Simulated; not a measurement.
**Band structure of ThIr2**

```yaml
crystal:
  lattice:
    - [0.00000, 3.82100, 3.82100]
    - [3.82100, 0.00000, 3.82100]
    - [3.82100, 3.82100, 0.00000]
  atoms:
    - { symbol: Th, position: [0.50000, 0.50000, 0.50000] }
    - { symbol: Th, position: [0.75000, 0.75000, 0.75000] }
    - { symbol: Ir, position: [0.12500, 0.12500, 0.12500] }
    - { symbol: Ir, position: [0.62500, 0.12500, 0.12500] }
    - { symbol: Ir, position: [0.12500, 0.12500, 0.62500] }
    - { symbol: Ir, position: [0.12500, 0.62500, 0.12500] }
```

Atoms are numbered in the order listed.

The cell comes from COD entry 1538761, which wasn't checked; take it as a given geometry.

No spin–orbit coupling, which matters for the heavy atoms here.

These are results of an electronic-structure code, DFT, PBE, all-electron LAPW, scalar-relativistic, not measurements.

The runs use a Γ-centred 6×6×6 k mesh, Fermi–Dirac smearing of 0.05 eV, basis error target 1 meV/atom, no spin polarisation.

Points in fractions of the reciprocal vectors of this cell: Γ (0, 0, 0), X (0.5, 0, 0.5), U (0.625, 0.25, 0.625), K (0.375, 0.375, 0.75), L (0.5, 0.5, 0.5), W (0.5, 0.25, 0.75). The path joins them by straight lines in the order Γ–X–U–K–Γ–L–W–X; legs that retrace an earlier one aren't tabulated. Energies are in eV from the Fermi level.

(1) Metal or insulator at this level of theory?

(2) Tabulate bands 123 to 129, counted from the lowest band of the run, along the path.

Answers

(1) No gap opens: metallic or semimetallic.

(2) 
```tsv
k (1/Å)	point	band 123	band 124	band 125	band 126	band 127	band 128	band 129
0.00	Γ	-0.94	-0.94	0.37	0.37	0.37	0.42	1.60
0.21		-0.79	-0.76	-0.19	-0.19	-0.02	-0.02	1.57
0.41		-1.04	-0.54	-0.43	-0.43	-0.41	0.19	1.28
0.62		-1.00	-0.78	-0.78	-0.48	-0.27	0.53	1.30
0.82	X	-0.94	-0.94	-0.78	-0.78	0.23	0.23	1.47
0.89		-1.08	-0.99	-0.77	-0.65	0.27	0.28	1.47
0.97		-1.25	-1.12	-0.73	-0.49	0.37	0.41	1.46
1.04		-1.40	-1.31	-0.67	-0.33	0.48	0.60	1.46
1.11	U	-1.52	-1.45	-0.62	-0.19	0.57	0.78	1.45
1.24		-1.50	-1.39	-0.56	-0.14	0.58	0.85	1.42
1.36		-1.38	-1.36	-0.51	-0.13	0.57	0.85	1.40
1.49		-1.50	-1.39	-0.56	-0.14	0.58	0.85	1.42
1.62	K	-1.52	-1.45	-0.62	-0.19	0.57	0.78	1.45
1.83		-1.59	-1.32	-0.52	0.21	0.31	0.94	1.42
2.05		-1.15	-0.97	-0.48	-0.43	0.19	0.48	1.43
2.27		-0.95	-0.66	-0.36	-0.33	0.02	0.15	1.53
2.49	Γ	-0.94	-0.94	0.37	0.37	0.37	0.42	1.60
2.67		-0.85	-0.85	-0.29	0.05	0.10	0.10	1.59
2.84		-1.12	-0.64	-0.64	-0.24	-0.01	-0.01	1.50
3.02		-1.19	-0.63	-0.63	-0.08	0.06	0.06	1.72
3.20	L	-1.20	-0.50	-0.50	-0.10	-0.10	0.09	1.76
3.35		-1.28	-0.79	-0.51	0.01	0.21	0.29	1.54
3.49		-1.34	-1.33	-0.52	0.06	0.50	0.76	1.31
3.64		-1.38	-1.36	-0.51	-0.13	0.57	0.85	1.40
3.78	W	-1.49	-1.49	-0.39	-0.39	0.67	0.67	1.52
3.88		-1.41	-1.41	-0.44	-0.44	0.62	0.62	1.50
3.99		-1.28	-1.28	-0.54	-0.54	0.49	0.49	1.48
4.09		-1.10	-1.10	-0.66	-0.66	0.31	0.31	1.47
4.19	X	-0.94	-0.94	-0.78	-0.78	0.23	0.23	1.47
```

Time and hardware: the run behind this (6 atoms in its input) took 3.4 min of wall time on 2 threads (processor not recorded). The program was a development build.
